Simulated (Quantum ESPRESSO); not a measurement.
# BiO (R3m) in Quantum ESPRESSO: settings compared, part 2 of 2

Quantum ESPRESSO 7.5.

## Step 3: Single point, PBEsol (atoms moved at random, drawn with an rms of 0.05 Å)

The input, pw.in:

```
&CONTROL
  calculation = 'scf'
  prefix = 'pwscf'
  outdir = './tmp'
  pseudo_dir = './pseudo'
  tprnfor = .true.
  tstress = .true.
  disk_io = 'nowf'
/
&SYSTEM
  ibrav = 0
  nat = 2
  ntyp = 2
  ecutwfc = 84
  nbnd = 17
  occupations = 'smearing'
  smearing = 'fd'
  degauss = 0.00367493
/
&ELECTRONS
  conv_thr = 4d-10
  electron_maxstep = 120
  mixing_beta = 0.5
/
ATOMIC_SPECIES
Bi   208.9804 Bi.upf
O     15.9990 O.upf
CELL_PARAMETERS angstrom
   1.9998985427    1.1546419620    3.1223286876
  -1.9998985427    1.1546419620    3.1223286876
   0.0000000000   -2.3092839240    3.1223286876
ATOMIC_POSITIONS crystal
Bi     0.0127520000    0.0134100000   -0.0038350000
O      0.2699080000    0.2734030000    0.2604060000
K_POINTS automatic
8 8 8 0 0 0
```

Potentials or basis: PseudoDojo 0.4.1 SR PBEsol standard.

The run is started by

```sh
$ OMP_NUM_THREADS=1 mpirun -n 2 pw.x -nk 2 -in pw.in > pw.out
```

pw.out:

```text
This program is part of the open-source Quantum ESPRESSO suite
     for quantum simulation of materials; please cite
[... 10 lines left out ...]
     --------------------
     sticks:   dense  smooth     PW     G-vecs:    dense   smooth      PW
     Sum        1275    1275    381                30359    30359    4975

     Using Slab Decomposition

     bravais-lattice index     =            0
     lattice parameter (alat)  =       7.3388  a.u.
     unit-cell volume          =     291.9320 (a.u.)^3
     number of atoms/cell      =            2
     number of atomic types    =            2
     number of electrons       =        21.00
     number of Kohn-Sham states=           17
     kinetic-energy cutoff     =      84.0000  Ry
     charge density cutoff     =     336.0000  Ry
     scf convergence threshold =      4.0E-10
     mixing beta               =       0.5000
     number of iterations used =            8  plain     mixing
[... 65 lines left out ...]
     Davidson diagonalization with overlap
     ethr =  1.00E-02,  avg # of iterations =  6.0

     total energy              =    -196.46012214 Ry
     estimated scf accuracy    <       0.63998845 Ry
[... 50 lines left out ...]
     iteration #  9     ecut=    84.00 Ry     beta= 0.50
     Davidson diagonalization with overlap
     ethr =  2.20E-10,  avg # of iterations =  1.1

     End of self-consistent calculation

     Number of k-points >= 100: set verbosity='high' to print the bands.

     the Fermi energy is     9.9387 ev

!    total energy              =    -196.73954322 Ry
     estimated scf accuracy    <          3.5E-10 Ry
     smearing contrib. (-TS)   =      -0.00079534 Ry
     internal energy E=F+TS    =    -196.73874788 Ry

     The total energy is F=E-TS. E is the sum of the following terms:
     one-electron contribution =     -62.02617094 Ry
     hartree contribution      =      43.73421382 Ry
     xc contribution           =     -51.04642612 Ry
     ewald contribution        =    -127.40036463 Ry

     convergence has been achieved in   9 iterations

     Forces acting on atoms (cartesian axes, Ry/au):

     atom    1 type  1   force =    -0.00026645   -0.00066656    0.00136680
     atom    2 type  2   force =     0.00026645    0.00066656   -0.00136680

     Total force =     0.002183     Total SCF correction =     0.000025

     Computing stress (Cartesian axis) and pressure

          total   stress  (Ry/bohr**3)                   (kbar)     P=      -26.22
  -0.00018574  -0.00000222  -0.00000300          -27.32       -0.33       -0.44
  -0.00000222  -0.00017433  -0.00000694           -0.33      -25.64       -1.02
  -0.00000300  -0.00000694  -0.00017458           -0.44       -1.02      -25.68

=------------------------------------------------------------------------------=
   JOB DONE.
=------------------------------------------------------------------------------=
```

Results:

```yaml
Free_energy: -2676.7779 eV
Pressure: -2.6 GPa
Largest_force: 0.040 eV/Å
Band_gap_on_the_k_mesh: none (metal or under the smearing width)
```

Forces in eV/Å, atoms in the order of the input:
```
Bi  -0.007 -0.017  0.035
O    0.007  0.017 -0.035
```

Caveat: spin-orbit coupling is left out, which moves the levels of the heavy elements; an odd number of electrons without spin polarisation forces a metal; a magnetic or distorted state may lie lower.

## Step 4: Single point, PBE

Changes to pw.in since step 3:

```diff
@@ -13,3 +13,4 @@
   ntyp = 2
-  ecutwfc = 84
+  ecutwfc = 55
+  ecutrho = 440
   nbnd = 17
@@ -25,4 +26,4 @@
 ATOMIC_SPECIES
-Bi   208.9804 Bi.upf
-O     15.9990 O.upf
+Bi   208.9804 Bi_pbe_v1.uspp.F.UPF
+O     15.9990 O.pbe-n-kjpaw_psl.0.1.UPF
 CELL_PARAMETERS angstrom
@@ -32,4 +33,4 @@
 ATOMIC_POSITIONS crystal
-Bi     0.0127520000    0.0134100000   -0.0038350000
-O      0.2699080000    0.2734030000    0.2604060000
+Bi     0.0072720000    0.0072720000    0.0072720000
+O      0.2677280000    0.2677280000    0.2677280000
 K_POINTS automatic
```

Potentials or basis: SSSP 1.3 efficiency PBE.

The run is started by

```sh
$ OMP_NUM_THREADS=1 mpirun -n 2 pw.x -nk 2 -in pw.in > pw.out
```

pw.out:

```text
This program is part of the open-source Quantum ESPRESSO suite
     for quantum simulation of materials; please cite
         "P. Giannozzi et al., J. Phys.:Condens. Matter 21 395502 (2009);
         "P. Giannozzi et al., J. Phys.:Condens. Matter 29 465901 (2017);
         "P. Giannozzi et al., J. Chem. Phys. 152 154105 (2020);
     in publications or presentations arising from this work. More details at

     file O.pbe-n-kjpaw_psl.0.1.UPF: wavefunction(s)  2P renormalized
     Message from routine setup:
     using ibrav=0 with symmetry is DISCOURAGED, use correct ibrav instead
[... 6 lines left out ...]
     --------------------
     sticks:   dense  smooth     PW     G-vecs:    dense   smooth      PW
     Sum        1673     833    257                45513    16077    2793

     Using Slab Decomposition

     bravais-lattice index     =            0
     lattice parameter (alat)  =       7.3388  a.u.
     unit-cell volume          =     291.9320 (a.u.)^3
     number of atoms/cell      =            2
     number of atomic types    =            2
     number of electrons       =        21.00
[... 629 lines left out ...]
     5.1605   5.1605  10.4562  12.3366  12.3366  16.3860  19.7336  19.7336
    20.5777

     the Fermi energy is    10.0695 ev

!    total energy              =    -226.87155952 Ry
     estimated scf accuracy    <          2.0E-10 Ry
     smearing contrib. (-TS)   =      -0.00081358 Ry
     internal energy E=F+TS    =    -226.87074594 Ry

     The total energy is F=E-TS. E is the sum of the following terms:
     one-electron contribution =     -62.75998389 Ry
     hartree contribution      =      44.79298583 Ry
     xc contribution           =     -71.96145664 Ry
     ewald contribution        =    -127.40135491 Ry
     one-center paw contrib.   =      -9.54093634 Ry

     convergence has been achieved in  11 iterations

     negative rho (up, down):  4.050E-02 0.000E+00

     Forces acting on atoms (cartesian axes, Ry/au):

     atom    1 type  1   force =     0.00000000   -0.00000000    0.00056739
     atom    2 type  2   force =    -0.00000000    0.00000000   -0.00056739

     Total force =     0.000802     Total SCF correction =     0.000001

     Computing stress (Cartesian axis) and pressure

     negative rho (up, down):  4.050E-02 0.000E+00
          total   stress  (Ry/bohr**3)                   (kbar)     P=        2.04
   0.00001417  -0.00000000   0.00000000            2.08       -0.00        0.00
   0.00000000   0.00001417   0.00000000            0.00        2.08        0.00
  -0.00000000   0.00000000   0.00001322           -0.00        0.00        1.95

=------------------------------------------------------------------------------=
   JOB DONE.
=------------------------------------------------------------------------------=
```

Hardware: 2 MPI ranks of AMD EPYC 7R43 (Zen 3), shared host.

Results:

- Free energy: -3086.7448 eV
- Pressure: 0.2 GPa
- Largest force: 0.015 eV/Å
- Band gap on the k mesh: none (metal or under the smearing width)

Forces in eV/Å, atoms in the order of the input:
```
Bi   0.000  0.000  0.015
O    0.000  0.000 -0.015
```

Levels at points of the mesh, in eV from the Fermi level:
| k point | band 6 | band 7 | band 8 | band 9 | band 10 | band 11 | band 12 | band 13 | band 14 | band 15 |
| --- | --- | --- | --- | --- | --- | --- | --- | --- | --- | --- |
| (0.00, 0.00, 0.00) | -19.68 | -10.38 | -4.38 | -4.38 | -4.12 | 2.08 | 2.08 | 2.38 | 5.32 | 9.96 |
| (0.00, 0.00, -0.50) | -18.99 | -11.51 | -4.90 | -4.69 | -4.60 | 0.18 | 2.47 | 2.79 | 6.61 | 9.02 |
| (0.00, -0.50, -0.50) | -18.76 | -11.55 | -5.76 | -5.47 | -2.77 | -2.00 | 3.16 | 3.17 | 4.56 | 8.48 |
| (-0.50, -0.50, -0.50) | -18.95 | -11.12 | -5.17 | -4.91 | -4.91 | 0.39 | 2.27 | 2.27 | 6.32 | 9.66 |

Caveat: spin-orbit coupling is left out, which moves the levels of the heavy elements; an odd number of electrons without spin polarisation forces a metal; a magnetic or distorted state may lie lower.

## Step 5: The runs side by side

```csv
level,potentials or basis,cell,cutoff (eV),gap on the mesh (eV),pressure (GPa),largest force (eV/Å)
PBEsol,PseudoDojo 0.4.1 SR PBEsol standard,as given,1143,none,-2.6,0.03
PBEsol,PseudoDojo 0.4.1 SR PBEsol standard,"atoms moved at random, drawn with an rms of 0.05 Å",1143,none,-2.6,0.04
PBE,SSSP 1.3 efficiency PBE,as given,748,none,0.2,0.01
```

Alike in all rows: task single point; no spin polarisation; k mesh 8 × 8 × 8; smearing fermi-dirac 0.05 eV.

Caveats: spin-orbit coupling is left out, which moves the levels of the heavy elements; an odd number of electrons without spin polarisation forces a metal; a magnetic or distorted state may lie lower.

Total energies depend on the potentials used, so only differences within one code and one set of settings carry meaning.
